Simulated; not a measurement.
Be5Pd:

```
Pd Be
1.0
     0.00000    2.98792    2.98792
     2.98792    0.00000    2.98792
     2.98792    2.98792    0.00000
Pd Be
1 5
Cartesian
  0.0000 0.0000 0.0000
  2.2432 2.2432 2.2432
  2.2432 3.7326 3.7326
  3.7326 3.7326 2.2432
  3.7326 2.2432 3.7326
  4.4819 4.4819 4.4819
```

The cell comes from a database or a generator and needn't be the stable form of this composition.

* Program: an electronic-structure code
* Task: single point
* Functional: PBE
* Potentials or basis: built-in PAW
* Cutoff: 420 eV (not typed: the program's choice for these potentials)
* k mesh: 8 × 8 × 8
* Occupations: fermi-dirac, width 0.05 eV
* Spin: no spin polarisation

On this cell: pressure 0.9 GPa; largest force 0.030 eV/Å; band gap on the k mesh none (metal or under the smearing width).

The same run follows on a disturbed copy (atoms moved at random, drawn with an rms of 0.05 Å):

```xyz
6
Lattice="0.0000 2.9879 2.9879 2.9879 0.0000 2.9879 2.9879 2.9879 0.0000" Properties=species:S:1:pos:R:3 pbc="T T T"
Pd   -0.0065    0.0301    0.0036
Be    2.2156    2.2659    2.2905
Be    2.2430    3.7458    3.7938
Be    3.7830    3.7842    2.2988
Be    3.7226    2.2412    3.7614
Be    4.4887    4.4822    4.4740
```

**Question.** What changes?

**Answer.** The energy (extrapolated to zero smearing) moves by +7.8 meV/atom; pressure 1.3 GPa; largest force 0.828 eV/Å; band gap on the k mesh none (metal or under the smearing width).

Forces in eV/Å, atoms in the order of the input:
```
Pd   0.107 -0.124  0.370
Be   0.367  0.294 -0.174
Be   0.127  0.068 -0.335
Be  -0.682 -0.466  0.057
Be   0.096  0.132 -0.067
Be  -0.015  0.096  0.149
```

Stress tensor (GPa, compression positive):
```
 1.53 -0.70  0.18
-0.70  1.29 -0.01
 0.18 -0.01  1.14
```

Of two timed runs behind this (PBE single point; inputs of 6 atoms), the shorter took 1.4 s of wall time and the longer 12 s, on 2 threads of Arm Neoverse V1. Launch command: `dft run input.yaml --threads 2 --pin off --max-ram 5120MiB --backend cpu --events-out ev --progress --plain --runs-dir out`. The hosts were shared with other jobs. The program was a development build.
